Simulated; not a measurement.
ThSi2:

```
CELL_PARAMETERS angstrom
3.98500 0.00000 0.00000
-1.99250 3.45111 0.00000
0.00000 0.00000 4.22000
ATOMIC_POSITIONS crystal
Th 0.00000 0.00000 0.00000
Si 0.66667 0.33333 0.50000
Si 0.33333 0.66667 0.50000
```

```yaml
Program: an electronic-structure code
Task: single point
Functional: PBE
Potentials_or_basis: all-electron LAPW, scalar-relativistic
Cutoff: 235 eV (chosen from the basis error)
Basis_error_allowed: 0.001 eV/atom
k_mesh: 8 × 8 × 6
Occupations: fermi-dirac, width 0.05 eV
Spin: no spin polarisation
```

On this cell: pressure 6.9 GPa; largest force under 0.003 eV/Å; band gap on the k mesh none (metal or under the smearing width).

The same run follows on a disturbed copy (atoms moved at random, drawn with an rms of 0.05 Å):

```xyz
3
Lattice="3.9850 0.0000 0.0000 -1.9925 3.4511 0.0000 0.0000 0.0000 4.2200" Properties=species:S:1:pos:R:3 pbc="T T T"
Th    0.0153   -0.0451   -0.0450
Si    2.0280    1.1386    2.0984
Si    0.0218    2.3160    2.0887
```

What changes?

The energy (extrapolated to zero smearing) moves by +5.6 meV/atom; pressure 7.1 GPa; largest force 0.480 eV/Å; band gap on the k mesh none (metal or under the smearing width).

Forces on the atoms (eV/Å):
```
Th   0.075  0.258  0.346
Si  -0.179  0.183 -0.188
Si   0.105 -0.441 -0.158
```

Stress tensor (GPa, compression positive):
```
8.62 0.29 0.03
0.29 9.89 0.09
0.03 0.09 2.71
```

Caveats: spin-orbit coupling is left out, which moves the levels of the heavy elements.

Run times: of two timed runs behind this (PBE single point; inputs of 3 atoms), the shorter took 4.7 s of wall time and the longer 26 s, on 4 threads of Intel Xeon 6975P-C (Granite Rapids). Launch command: `dft run input.yaml --threads 4 --pin off --max-ram 12288MiB --backend cpu --events-out ev --progress --plain --runs-dir out`. The hosts were shared, and the program was a development build.
